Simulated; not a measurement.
## Quadrupolar parameters in Zr3N4

The cell is an entry of the Crystallography Open Database (COD), ions relaxed with PBE at fixed cell.

```
Zr N
1.0
    -3.37000    3.37000    3.37000
     3.37000   -3.37000    3.37000
     3.37000    3.37000   -3.37000
Zr N
6 8
Direct
  0.25000 0.62500 0.37500
  0.37500 0.25000 0.62500
  0.75000 0.87500 0.12500
  0.12500 0.75000 0.87500
  0.62500 0.37500 0.25000
  0.87500 0.12500 0.75000
  0.13742 0.13742 0.13742
  0.86258 0.50000 0.00000
  0.50000 0.00000 0.36258
  0.00000 0.86258 0.50000
  0.36258 0.50000 0.00000
  0.63742 0.63742 0.63742
  0.00000 0.36258 0.50000
  0.50000 0.00000 0.86258
```

Atom numbers follow the list; atoms alike are taken as one site, whose name carries the number of the first.

All values are calculated (DFT, PBE, plane waves and PAW, scalar-relativistic, 420 eV cutoff, Γ-centred 6×6×6 k-points, Fermi–Dirac smearing 0.02 eV), not measured.

V_zz is the principal component of the electric field gradient with the largest magnitude, η = (V_xx − V_yy)/V_zz and C_Q = eQV_zz/h.

Zr-91: I = 5/2, Q = -176.0 mb; N-14: I = 1, Q = 20.44 mb. Q values from Pyykkö, Mol. Phys. 116, 1328 (2018).

Task: Give the quadrupolar parameters of the distinct sites.

Result: 

```
site  atoms (order as listed)          first shell  V_xx, V_yy, V_zz (10²¹ V/m²)     η  C_Q (MHz)
  Zr         1, 2, 3, 4, 5, 6   8 N at 2.23–2.44 Å            -4.99, -4.99, 9.98  0.00      -42.5
   N   7, 8, 9, 10, 11, 12, …  6 Zr at 2.23–2.44 Å            -0.29, -0.29, 0.57  0.00      0.283
```

An axis of threefold or higher order runs through Zr and N, so V_zz lies along it and η is zero.

Without spin–orbit coupling (the program notes it for Zr) the gradients can shift by some per cent, and by up to a factor of two, as the program warns. With a gap of 0.7 eV on this mesh, small gradients can still move by 0.1 × 10²¹ V/m² or more as the k-mesh gets denser.

Time and hardware: the run behind this (14 atoms in its input) needed 18 s of wall time on 4 threads of Intel Xeon Platinum 8259CL (Skylake/Cascade Lake), with a peak memory of 0.74 GiB. The command was `dft run input.yaml --threads 4 --pin off --max-ram 8192MiB --backend cpu --events-out ev --progress --plain --runs-dir out`. The host was shared with other jobs. The program was a development build.
